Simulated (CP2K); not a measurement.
Runs of CP2K 2026.2 on Al2O3. The structure is monoclinic, space group C2/c (No. 15). Conventional cell: a = 8.867 Å, b = 5.740 Å, c = 5.146 Å, α = 90.00°, β = 115.17°, γ = 90.00°. Al (site symmetry 1) has 5 O at 1.78 to 2.02 Å as nearest neighbours. Around O (site symmetry 1) lie 3 Al at 1.78 to 1.89 Å. O (site symmetry 2) is surrounded by 4 Al at 1.88 to 2.02 Å. The cell comes from a database or a generator and needn't be the stable form of this composition.

```tsv
potentials or basis	gap on the mesh (eV)	pressure (GPa)	largest force (eV/Å)
POTENTIAL_UZH Al GTH-PBE0-q3, O GTH-PBE0-q6; DZVP-MOLOPT-SR-GTH basis	4.61	(c)	(b)
GTH_POTENTIALS Al GTH-PADE-q3, O GTH-PADE-q6; DZVP-MOLOPT-SR-GTH basis	4.68	-6.3	0.38
POTENTIAL_UZH Al GTH-SCAN-q3, O GTH-SCAN-q6; DZVP-MOLOPT-SR-GTH basis	4.78	(a)	0.14
GTH_POTENTIALS Al GTH-PBE-q3, O GTH-PBE-q6; DZVP-MOLOPT-SR-GTH basis	4.61	0.2	0.06
GTH_POTENTIALS Al GTH-BLYP-q3, O GTH-BLYP-q6; DZVP-MOLOPT-SR-GTH basis	4.59	0.0	0.06
```

Alike in all rows: task single point; level PBE; no spin polarisation; cell as given; k mesh 5 × 5 × 5; smearing fermi-dirac 0.05 eV.

**Question.** Estimate the missing entries.

**Answer.** (a) -1.7; (b) 0.09; (c) -0.8.

Caveats: the basis of atomic orbitals isn't converged, which shifts pressures, moduli and gaps; the potentials were made for another functional, which shifts forces and pressure (some runs).

Cost: 5 timed runs behind this (PBE single point; inputs of 10 atoms) took 63 to 66 s of wall time each (median 66 s), on one thread of Arm Neoverse V1. Launch command: `OMP_NUM_THREADS=1 cp2k.psmp -i al2o3_scf.inp -o al2o3_scf.out`. The hosts were shared with other jobs, which can slow a run.
